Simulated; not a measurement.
**Molecular dynamics of MgTiO₃**

Input:

```yaml
accuracy: low
crystal:
  lattice:
    - [-5.187855, -2.99521, 4.791687]
    - [5.187855, -2.99521, 4.791687]
    - [0.0, 5.990419, 4.791687]
  atoms:
    - { symbol: Mg, position: [0.642, 0.642, 0.642] }
    - { symbol: Mg, position: [0.358, 0.358, 0.358] }
    - { symbol: Ti, position: [0.858, 0.858, 0.858] }
    - { symbol: Ti, position: [0.142, 0.142, 0.142] }
    - { symbol: O, position: [0.25, 0.5975, 0.4025] }
    - { symbol: O, position: [0.5975, 0.4025, 0.25] }
    - { symbol: O, position: [0.4025, 0.25, 0.5975] }
    - { symbol: O, position: [0.75, 0.4025, 0.5975] }
    - { symbol: O, position: [0.4025, 0.5975, 0.75] }
    - { symbol: O, position: [0.5975, 0.75, 0.4025] }
    - { symbol: Mg, position: [0.142, 0.142, 0.642] }
    - { symbol: Mg, position: [0.858, 0.858, 0.358] }
    - { symbol: Ti, position: [0.358, 0.358, 0.858] }
    - { symbol: Ti, position: [0.642, 0.642, 0.142] }
    - { symbol: O, position: [0.75, 0.0975, 0.4025] }
    - { symbol: O, position: [0.0975, 0.9025, 0.25] }
    - { symbol: O, position: [0.9025, 0.75, 0.5975] }
    - { symbol: O, position: [0.25, 0.9025, 0.5975] }
    - { symbol: O, position: [0.9025, 0.0975, 0.75] }
    - { symbol: O, position: [0.0975, 0.25, 0.4025] }
    - { symbol: Mg, position: [0.142, 0.642, 0.142] }
    - { symbol: Mg, position: [0.858, 0.358, 0.858] }
    - { symbol: Ti, position: [0.358, 0.858, 0.358] }
    - { symbol: Ti, position: [0.642, 0.142, 0.642] }
    - { symbol: O, position: [0.75, 0.5975, 0.9025] }
    - { symbol: O, position: [0.0975, 0.4025, 0.75] }
    - { symbol: O, position: [0.9025, 0.25, 0.0975] }
    - { symbol: O, position: [0.25, 0.4025, 0.0975] }
    - { symbol: O, position: [0.9025, 0.5975, 0.25] }
    - { symbol: O, position: [0.0975, 0.75, 0.9025] }
    - { symbol: Mg, position: [0.642, 0.142, 0.142] }
    - { symbol: Mg, position: [0.358, 0.858, 0.858] }
    - { symbol: Ti, position: [0.858, 0.358, 0.358] }
    - { symbol: Ti, position: [0.142, 0.642, 0.642] }
    - { symbol: O, position: [0.25, 0.0975, 0.9025] }
    - { symbol: O, position: [0.5975, 0.9025, 0.75] }
    - { symbol: O, position: [0.4025, 0.75, 0.0975] }
    - { symbol: O, position: [0.75, 0.9025, 0.0975] }
    - { symbol: O, position: [0.4025, 0.0975, 0.25] }
    - { symbol: O, position: [0.5975, 0.25, 0.9025] }
basis:
  ecutwfc: 420.0
kpoints:
  mp_grid: { grid: [1, 1, 1] }
hamiltonian:
  xc: pbe
scf:
  occupations: { method: fermi_dirac, width: 0.05 }
  lower_state_search: "off"
md:
  timestep: 1
  n_steps: 230
  ensemble: nvt_langevin
  temperature: 700.0
  initial_velocities: maxwell_boltzmann
  seed: 226614
  friction: 0.005
```

Run as:

```bash
$ dft run input.yaml --threads 2 --pin off --max-ram 5120MiB --backend cpu --events-out ev --progress --plain --runs-dir out
```

It starts from an unrelaxed structure (largest force component 1.92 eV/Å).

Output, in part (step lines):

```
md step     0: t =     0.00 fs  T =   682.5 K  F+E_penalty+E_count = -49060.26157680 eV  E_kin = 3.528798 eV  (10 SCF iters)
md step     1: t =     1.00 fs  T =   707.8 K  F+E_penalty+E_count = -49060.36019700 eV  E_kin = 3.659789 eV  (11 SCF iters)
md step     2: t =     2.00 fs  T =   738.9 K  F+E_penalty+E_count = -49060.52045293 eV  E_kin = 3.820584 eV  (11 SCF iters)
md step     3: t =     3.00 fs  T =   776.1 K  F+E_penalty+E_count = -49060.73512036 eV  E_kin = 4.012736 eV  (11 SCF iters)
md step     4: t =     4.00 fs  T =   823.7 K  F+E_penalty+E_count = -49060.99504593 eV  E_kin = 4.258864 eV  (10 SCF iters)
md step     5: t =     5.00 fs  T =   868.8 K  F+E_penalty+E_count = -49061.28077312 eV  E_kin = 4.491791 eV  (6 SCF iters)
md step     6: t =     6.00 fs  T =   915.8 K  F+E_penalty+E_count = -49061.57940377 eV  E_kin = 4.735271 eV  (7 SCF iters)
md step     7: t =     7.00 fs  T =   968.2 K  F+E_penalty+E_count = -49061.87364227 eV  E_kin = 5.005772 eV  (6 SCF iters)
[... lines left out ...]
```

The steps, from the saved trajectory:

```csv
time (fs),T (K),potential energy less start (eV)
0.0,682,0.000
7.0,968,-1.612
14.0,910,-1.854
21.0,431,0.792
28.0,502,0.506
35.0,798,-0.926
42.0,687,-0.187
49.0,503,0.727
56.0,804,-0.478
63.0,887,-1.188
70.0,714,-0.558
77.0,773,-0.821
84.0,780,-0.771
91.0,558,0.164
98.0,484,0.523
105.0,645,-0.188
112.0,681,-0.717
119.0,601,-0.261
126.0,665,-0.410
133.0,745,-0.623
140.0,760,-0.507
147.0,729,-0.522
154.0,710,-0.742
161.0,745,-0.988
168.0,727,-0.955
175.0,717,-0.743
182.0,604,-0.282
189.0,588,-0.200
196.0,723,-0.406
203.0,771,-0.732
210.0,812,-0.976
217.0,788,-1.097
224.0,755,-0.871
```

All steps were run. A run of 0.23 ps of so small a system gives no equilibrium averages. Limits of this set-up: coarse k mesh, low accuracy level.

Mean squared displacements from the first frame to the last, about the centre of mass: Mg 0.02 Å², Ti 0.02 Å², O 0.05 Å².

Last frame:

```xyz
40
Lattice="-5.1879 -2.9952 4.7917 5.1879 -2.9952 4.7917 0.0000 5.9904 4.7917" Properties=species:S:1:pos:R:3
Mg 0.076 0.131 9.160
Mg -0.058 0.166 5.044
Ti -0.039 0.029 12.270
Ti 0.284 0.118 1.892
O 1.856 0.058 5.847
O -1.032 -1.653 5.907
O -0.945 1.869 5.947
O -1.917 0.312 8.206
O 0.879 1.754 8.220
O 1.125 -1.587 8.324
Mg 0.141 3.015 4.451
Mg 0.072 -2.865 9.961
Ti -0.045 3.140 7.463
Ti 0.095 -2.990 6.781
O -3.138 0.125 5.997
O 4.160 -1.548 5.969
O -0.909 -1.155 10.551
O 3.313 0.236 8.197
O -4.213 1.757 8.241
O 1.069 1.456 3.153
Mg 2.809 -1.484 4.511
Mg -2.544 1.619 9.757
Ti 2.674 -1.477 7.468
Ti -2.627 1.712 6.792
O -0.717 1.575 10.813
O 1.591 2.925 6.038
O -3.309 -2.792 5.844
O 0.820 -1.331 3.428
O -1.554 -2.756 8.342
O 3.541 2.791 8.199
Mg -2.534 -1.394 4.320
Mg 2.803 1.568 9.926
Ti -2.399 -1.338 7.338
Ti 2.592 1.548 6.680
O -0.564 4.616 6.109
O 1.746 -0.047 10.750
O 1.819 -2.811 5.961
O 0.702 -4.463 8.252
O -1.576 0.108 3.317
O -1.728 2.992 8.145
```

Run time: 10 min on 2 threads of Intel(R) Xeon(R) Platinum 8488C (Sapphire Rapids), on a shared host, peak memory 0.67 GiB.
